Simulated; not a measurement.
**BaAlSiH: what changed settings do**

The reference input for the program (plane-wave DFT with PAW):

```yaml
crystal:
  lattice:
    - [4.3342275204, 0.0, 0.0]
    - [-2.1671137602, 3.7535511384, 0.0]
    - [0.0, 0.0, 5.262552]
  atoms:
    - { symbol: Ba, position: [0.0, 0.0, 0.000436] }
    - { symbol: Al, position: [0.66666667, 0.33333333, 0.465248] }
    - { symbol: Si, position: [0.33333333, 0.66666667, 0.542307] }
    - { symbol: H, position: [0.66666667, 0.33333333, 0.13491] }
basis:
  ecutwfc: 420
kpoints:
  mp_grid: { grid: [6, 6, 4] }
hamiltonian:
  xc: pbe
scf:
  occupations: { method: gaussian, width: 0.1 }
output:
  forces: true
  stress: true
  eigenvalues: true
```

Command:

```bash
dft run input.yaml --threads 1 --pin off --max-ram 1331MiB --backend cpu --events-out ev --progress --plain --runs-dir out
```

The run converges in 6 SCF iterations on 24 irreducible k-points: pressure -0.41 GPa, largest force 0.056 eV/Å, gap on the sampled k-points 0.79 eV.

These settings were drawn at random to show what each does; none of the numbers is a converged property of the crystal. Each trial's input is given as a difference from the reference's; energies are extrapolated to zero smearing where there is one, and pressure is positive in compression. Charged cells sit in a uniform background, and their pressures hang on that convention.

Problem. Trial 1:

```diff
 crystal:
   atoms:
-    - { symbol: Ba, position: [0.0, 0.0, 0.000436] }
-    - { symbol: Al, position: [0.66666667, 0.33333333, 0.465248] }
-    - { symbol: Si, position: [0.33333333, 0.66666667, 0.542307] }
-    - { symbol: H, position: [0.66666667, 0.33333333, 0.13491] }
+    - { symbol: Ba, position: [0.866, 0.376, 0.792436] }
+    - { symbol: Al, position: [1.5326666667, 0.7093333333, 1.257248] }
+    - { symbol: Si, position: [1.1993333333, 1.0426666667, 1.334307] }
+    - { symbol: H, position: [1.5326666667, 0.7093333333, 0.92691] }
 basis:
-  ecutwfc: 420
+  ecutwfc: 500
 kpoints:
-  mp_grid: { grid: [6, 6, 4] }
+  mp_grid: { grid: [3, 3, 1] }
 hamiltonian:
-  xc: pbe
+  xc: r2scan
 scf:
-  occupations: { method: gaussian, width: 0.1 }
+  occupations: { method: explicit }
+  max_iter: 63
```

What happens?

Solution. The program refuses the input:

```text
Error: invalid value for `scf.occupations.values`: required for method: explicit
```

Next try, with these keys changed back:

```diff
 scf:
-  occupations: { method: explicit }
+  occupations: { method: gaussian, width: 0.1 }
```

The run converges in 7 SCF iterations on 3 irreducible k-points: pressure -1.68 GPa, largest force 0.167 eV/Å, gap on the sampled k-points 1.76 eV.

Problem. Trial 2 (volume scaled):

```diff
 crystal:
   lattice:
-    - [4.3342275204, 0.0, 0.0]
-    - [-2.1671137602, 3.7535511384, 0.0]
-    - [0.0, 0.0, 5.262552]
+    - [4.1153138354, 0.0, 0.0]
+    - [-2.0576569177, 3.563966326, 0.0]
+    - [0.0, 0.0, 4.9967503905]
+  symmetry: { detect: false }
 basis:
+  precision: f64
 kpoints:
-  mp_grid: { grid: [6, 6, 4] }
+  mp_grid: { grid: [3, 3, 1] }
 scf:
+  lower_state_search: "off"
```

What does the program give?

Solution. The run converges in 7 SCF iterations on 5 irreducible k-points: energy 191 meV per atom above the reference, pressure 8.42 GPa, largest force 0.684 eV/Å, gap on the sampled k-points 1.63 eV.

Problem. Trial 3:

```diff
 basis:
+  ecutrho_ratio: 6
 kpoints:
-  mp_grid: { grid: [6, 6, 4] }
+  mp_grid: { grid: [3, 3, 1] }
 scf:
+  max_iter: 80
+  convergence: { dr2_threshold: "1e-5 eV" }
+  self_checks: high
```

How does this run end?

Solution. The run converges in 6 SCF iterations on 3 irreducible k-points: energy 137 meV per atom above the reference, pressure -1.59 GPa, largest force 0.163 eV/Å, gap on the sampled k-points 1.55 eV. It warns that the SCF threshold is loose for the forces; that the SCF threshold is loose for the stress.

Problem. Trial 4:

```diff
+magnetization:
+  spin_polarized: true
```

What does the program give?

Solution. The run converges in 9 SCF iterations on 24 irreducible k-points: the reference's energy to 0.01 meV per atom, pressure -0.41 GPa, largest force 0.056 eV/Å, gap on the sampled k-points 0.79 eV, cell moment 0.00 μB. It warns that no starting moments were given; that the state wasn't tested for a lower one.

Problem. Trial 5:

```diff
+total_charge: -0.5
 kpoints:
-  mp_grid: { grid: [6, 6, 4] }
+  mp_grid: { grid: [1, 1, 1] }
 scf:
-  occupations: { method: gaussian, width: 0.1 }
+  occupations: { method: fermi_dirac, width: "600 K" }
+  n_extra_bands: 30
```

How does this run end?

Solution. The run converges in 8 SCF iterations on 1 irreducible k-point: pressure 5.63 GPa (with the neutralising background of the charged cell), largest force 0.919 eV/Å, no gap.

Problem. Trial 6:

```diff
 hamiltonian:
-  xc: pbe
+  xc: pbesol
+  dispersion: d3bj
```

What happens?

Solution. The run converges in 6 SCF iterations on 24 irreducible k-points: pressure -4.04 GPa, largest force 0.111 eV/Å, gap on the sampled k-points 0.73 eV.

Wall times with 4 atoms in the input, where recorded: PBE single point (5 runs), 2.9 to 12 s each; PBEsol+D3(BJ) single point, 9.9 s; r2SCAN single point, 10 s. They ran on one thread (processor not recorded). The times give a sense of scale, and aren't a controlled comparison. The program was a development build.
